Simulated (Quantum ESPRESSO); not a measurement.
The system is ScRu.

```
Ru Sc
1.0
     3.20300    0.00000    0.00000
     0.00000    3.20300    0.00000
     0.00000    0.00000    3.20300
Ru Sc
1 1
Cartesian
  0.0000 0.0000 0.0000
  1.6015 1.6015 1.6015
```

* Program: Quantum ESPRESSO 7.5
* Task: single point
* Functional: PBE
* Potentials or basis: SSSP 1.3 efficiency PBE
* Cutoff: 816 eV
* Density cutoff: 3265 eV
* k mesh: 8 × 8 × 8
* Occupations: fermi-dirac, width 0.05 eV
* Spin: no spin polarisation

On this cell: pressure 0.9 GPa; largest force zero by symmetry; band gap on the k mesh none (metal or under the smearing width).

The same run follows on a disturbed copy (atoms moved at random, drawn with an rms of 0.05 Å):

```
Ru Sc
1.0
     3.20300    0.00000    0.00000
     0.00000    3.20300    0.00000
     0.00000    0.00000    3.20300
Ru Sc
1 1
Direct
  0.99781 0.00767 0.99266
  0.50675 0.49700 0.50313
```

Q: What does the disturbed cell give?

A: The energy (extrapolated to zero smearing) moves by +4.1 meV/atom; pressure 1.0 GPa; largest force 0.295 eV/Å; band gap on the k mesh none (metal or under the smearing width).

Forces in eV/Å, atoms in the order of the input:
```
Ru   0.152 -0.181  0.178
Sc  -0.152  0.181 -0.178
```

Time and hardware: of two timed runs behind this (PBE single point; inputs of 2 atoms), the shorter took 14 s of wall time and the longer 72 s, on one thread of Intel Xeon 6975P-C (Granite Rapids). Launch command of the longer: `OMP_NUM_THREADS=1 pw.x -in pw.in > pw.out`. The hosts were shared, so the times are rough.
